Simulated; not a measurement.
# AlN: from supercell energies to defect levels (Na interstitial)

Computed with DFT PBE, scalar-relativistic, plane waves, PAW. (420 eV cutoff, 2×2×2 k-mesh, shifted by half a step, Gaussian smearing of 0.01 eV, collinear spin in charge 0 alone)

Host crystal, relaxed:

```yaml
crystal:
  lattice:
    - [3.13021, 0.00000, 0.00000]
    - [-1.56510, 2.71084, 0.00000]
    - [0.00000, 0.00000, 5.01804]
  atoms:
    - { symbol: Al, position: [0.66667, 0.33333, 0.49923] }
    - { symbol: Al, position: [0.33333, 0.66667, 0.99923] }
    - { symbol: N, position: [0.66667, 0.33333, 0.88077] }
    - { symbol: N, position: [0.33333, 0.66667, 0.38077] }
```

The Na interstitial was set at (0.000, 0.000, 0.458) of the host cell, in a supercell of 48 sites (511 Å³), relaxed at fixed cell in each charge q. In charges +1, 0 some atom moved by up to 1.1 Å, so the relaxed defect can differ in kind from the start: near the site, 3 Al at 1.82 Å, 3 N at 1.85 Å became 3 N at 2.10 Å, 3 Al at 2.22 Å, 3 N at 2.31 Å (charge +1); 3 N at 2.11 Å, 3 Al at 2.23 Å, 3 N at 2.30 Å (charge 0). The host's Kohn–Sham gap is 4.03 eV and its static dielectric constant 8.8 (mean). For each charge: the supercell's free energy over the neutral one with q electrons exchanged at the valence band top, F(q) − F(0) + qE_v; the image-charge term; and the term that aligns the potential far from the defect with the host's.

```json
{"q": "+1", "F(q) − F(0) + qE_v (eV)": "-5.121", "image charge (eV)": "0.291", "alignment (eV)": "0.228"}
{"q": "0", "F(q) − F(0) + qE_v (eV)": "0.000", "image charge (eV)": "0.000", "alignment (eV)": "0.000"}
```

Q: Add the terms and find the levels between neighbouring charges, ε(q/q′) = [A(q′) − A(q)]/(q − q′), with and without the two corrections.

A: A(q): -4.602 eV for +1, 0.000 eV for 0.
```json
{"level": "(+1/0)", "corrected (eV over E_v)": "4.60", "uncorrected (eV)": "5.12"}
```

As a check, a point charge in a simple cubic cell of this volume has q²αe²/(2εL) = 0.290 q² eV (e² = 14.40 eV Å, α = 2.837, L = 7.99 Å); the shape of the real cell and the anisotropy of ε can change it somewhat. The term grows as q², so it pushes donor levels down and acceptor levels up.

Q: Which of these charges is lowest with the Fermi level at the valence band top, at mid-gap and at the conduction band bottom?

A: The line A(q) + qE_F that lies lowest gives the charge: +1 at E_F = 0.00 eV, +1 at E_F = 2.02 eV, +1 at E_F = 4.03 eV. (+1/0) falls outside this Kohn–Sham gap, so the change of charge isn't reached within it; the real gap is usually wider and may hold a localised level, while a level that comes from a carrier in the host's bands only marks the band edge and moves with it. In charge 0 the extra carrier may sit in the host's bands, sampled away from their edge; a term of -0.57 eV would put the level beside it at that edge (it also undoes corrections that don't apply to a spread carrier) and isn't included above. Charges beyond those computed could lie lower near the band edges.

Q: The neutral defect forms at 7.38 eV with atoms taken from and returned to the elements. What are the formation energies at those three Fermi levels, and what share of sites would hold the defect at 1200 K with E_F at mid-gap, if the host still stood at that temperature?

A: E_f = E_f(0) + A(q) + qE_F = 2.77, 4.79, 6.81 eV. In the dilute limit the share is exp(−E_f/k_BT) = exp(−4.792/0.1034) = 7.5×10⁻²¹, leaving out degeneracy and vibrational entropy. This is the Na-rich limit; a poorer supply of Na, or a competing compound of it, raises E_f. The small cell and the narrow Kohn–Sham gap leave errors of tenths of an eV or more, which change the share by orders of magnitude.

Run times: 6 of the runs behind this needed 1.9 s to 2.3 min of wall time each (median 3.9 s), on 1 to 4 threads of Arm Neoverse V2 (where recorded). For example: PBE single point (48 atoms), 3.9 s on 4 threads; PBE relaxation (2 runs, 49 atoms), 27 s to 2.3 min each on 4 threads. Launch command of the longest: `dft run input.yaml --threads 4 --pin off --max-ram 6144MiB --backend cpu --events-out ev --progress --plain --runs-dir out`. Each time covers all that its run computed. Some machines were shared with other jobs. The program was a development build.
